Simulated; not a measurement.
# NbRh₃: pressure against volume, fitted

```yaml
crystal:
  lattice:
    - [3.85700, 0.00000, 0.00000]
    - [0.00000, 3.85700, 0.00000]
    - [0.00000, 0.00000, 3.85700]
  atoms:
    - { symbol: Nb, position: [0.00000, 0.00000, 0.00000] }
    - { symbol: Rh, position: [0.00000, 0.50000, 0.50000] }
    - { symbol: Rh, position: [0.50000, 0.00000, 0.50000] }
    - { symbol: Rh, position: [0.50000, 0.50000, 0.00000] }
```

Atom numbers follow the list: Nb1, Rh2, Rh3, Rh4.

The conventional cell has a = 3.857 Å, b = 3.857 Å, c = 3.857 Å, α = 90.00°, β = 90.00°, γ = 90.00°. Nb (atom 1) is surrounded by 12 Rh at 2.73 Å. Rh (atom 2) has 4 Nb at 2.73 Å and 8 Rh at 2.73 Å as nearest neighbours.

The cell comes from COD entry 1539040, which wasn't checked; take it as a given geometry.

Computed with DFT, LDA, all-electron LAPW, scalar-relativistic.

Sampling and basis: a Γ-centred 9×9×9 k mesh, Fermi–Dirac smearing of 0.05 eV, basis error target 0.5 meV/atom, no spin polarisation.

The cell is scaled evenly. Fractional coordinates are held (clamped ions).

```tsv
V (Å³/atom)	P (GPa)
13.484	10.82
14.058	-2.46
14.201	-5.32
14.345	-8.01
14.488	-10.55
14.632	-12.94
14.918	-17.32
15.205	-21.19
```

Task: Fit a third-order Birch–Murnaghan curve to the pressures.

Result: P = (3B0/2)(y^(7/2) − y^(5/2))[1 + (3/4)(B0′ − 4)(y − 1)] with y = (V0/V)^(2/3) fits within 0.01 GPa for V0 = 13.940 Å³/atom, B0 = 300.1 GPa and B0′ = 4.78.

Task: Predict the pressure at the withheld volume, 13.771 Å³/atom.

Result: There y = 1.0082, so the fit gives 3.78 GPa; the run gave 3.79 GPa.

Time and hardware: 9 timed runs behind this (inputs of 4 atoms) needed 57 s to 2 min of wall time each (median 73 s), on one thread of Arm Neoverse V2. Launch command: `dft run input.yaml --threads 1 --pin off --max-ram 4096MiB --backend cpu --events-out ev --progress --plain --runs-dir out`. The hosts were shared, so the times are rough. The program was a development build.
